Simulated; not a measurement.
H$_{2}$O: reading a single point

```
O H
1.0
     0.00000    4.64160    0.00000
     4.64160    0.00000    0.00000
     2.32080    2.32080   -3.38502
O H
4 8
Direct
  0.35710 0.10710 0.78580
  0.10710 0.35710 0.28580
  0.64290 0.89290 0.21420
  0.89290 0.64290 0.71420
  0.60920 0.19350 0.61300
  0.19350 0.27780 0.11300
  0.27780 0.19350 0.61300
  0.19350 0.60920 0.11300
  0.39080 0.80650 0.38700
  0.80650 0.39080 0.88700
  0.72220 0.80650 0.38700
  0.80650 0.72220 0.88700
```

Level: r2SCAN, no spin polarisation; 500 eV; 8×8×8 Γ-centred mesh; fermi-dirac occupations (width 0.1 eV); the program, fixed geometry.

- Charges: Bader charges in e: H +0.62, O -1.25. In the mean H gives up most and O takes most.
- Formation energy: -1.03 eV an atom against the elements' usual phases (free molecules for gases, crystals otherwise, with no correction for O₂ or N₂), so it is bound against them; other compounds may still compete. Relaxing would lower it.
- Electronic structure: The gap is 6.36 eV, indirect (the least direct gap found is 6.65 eV).
- Forces: The largest is on O4 (and as large on other atoms): 0.55 eV/Å, components (0.00, 0.00, 0.55). It makes 127° with the line to a nearest neighbour, H12 at 0.97 Å.
- Band edges: Within 0.7 eV of the edges, the states project mainly on O p (99 %) below the gap and on H s (62 %) and O s (30 %) above it.

Origin: a database entry at a rescaled volume.

The run behind this (12 atoms in its input) needed 2 min (wall time) on one thread (processor not recorded). The program was a development build.
